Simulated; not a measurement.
**ThSiO4**

Computed with an electronic-structure code (plane waves, PAW, 420 eV cutoff): PBE, scalar-relativistic, no spin polarisation, 4×4×4 k-mesh, Gaussian smearing of 0.05 eV; PAW files: the program's generated set soft_2.

```
Th Si O
1.0
     6.55065    0.00000    0.02018
     0.00000    7.02336    0.00000
    -4.76965    0.00000    6.59583
Th Si O
4 4 16
Direct
  0.81197 0.15288 0.71570
  0.18803 0.65288 0.78430
  0.18803 0.84712 0.28430
  0.81197 0.34712 0.21570
  0.30891 0.16143 0.69822
  0.69109 0.66143 0.80178
  0.69109 0.83857 0.30178
  0.30891 0.33857 0.19822
  0.10786 0.33940 0.61162
  0.89214 0.83940 0.88838
  0.89214 0.66060 0.38838
  0.10786 0.16060 0.11162
  0.34852 0.10326 0.52298
  0.65148 0.60326 0.97702
  0.65148 0.89674 0.47702
  0.34852 0.39674 0.02298
  0.60086 0.21231 0.88080
  0.39914 0.71231 0.61920
  0.39914 0.78769 0.11920
  0.60086 0.28769 0.38080
  0.82693 0.49709 0.75266
  0.17307 0.99709 0.74734
  0.17307 0.50291 0.24734
  0.82693 0.00291 0.25266
```

The chain of runs began from a cell as deposited in COD, expanded in volume.

Cell and atoms are those of this level's equilibrium.

```yaml
Space_group: P2_1/c (No. 14)
Volume: 12.67 Å³/atom
f_electrons_orthogonalised_atomic_orbitals: Th 0.64
Formation_energy_from_the_elements_0_K_uncorrected: -3.31 eV/atom
```

Problem. What does PBE give for the band gap?

Solution. 4.69 eV.

Within 0.6 eV of the edges the projected states are 94 % O 2p at the top of the valence band and 92 % Th 5f at the bottom of the conduction band. The lowest excitation takes an electron from O back to Th, as in ionic insulators.

**The experiment.** The Crystallography Open Database holds a measured cell of monoclinic ThSiO4 (space group P2_1/c) at 100 K (2015, doi:10.1016/j.jssc.2014.10.018): axes, shortest first, 6.497, 6.966, 8.078 Å, 12.34 Å³/atom.

**Against experiment.** PBE gives 6.551, 7.023, 8.140 Å and 12.67 Å³/atom, +2.7 % in volume (+0.9 % in length) from the database's cell. PBE usually overestimates volumes by a few per cent. Spin–orbit coupling, left out, also moves the volume of such heavy elements' compounds.

These numbers lack spin–orbit coupling.

Wall times with 24 atoms in the input, where recorded: PBE single point, 2.3 min; PBE fixed-volume relaxation (5 runs), 2.2 to 6.2 min each. They ran on 8 threads of Arm Neoverse N1. Launch command: `dft run input.yaml --threads 8 --pin off --max-ram 14336MiB --backend cpu --events-out ev --progress --plain --runs-dir out`. The times give a sense of scale, and aren't a controlled comparison. The hosts were shared, and the program was a development build.
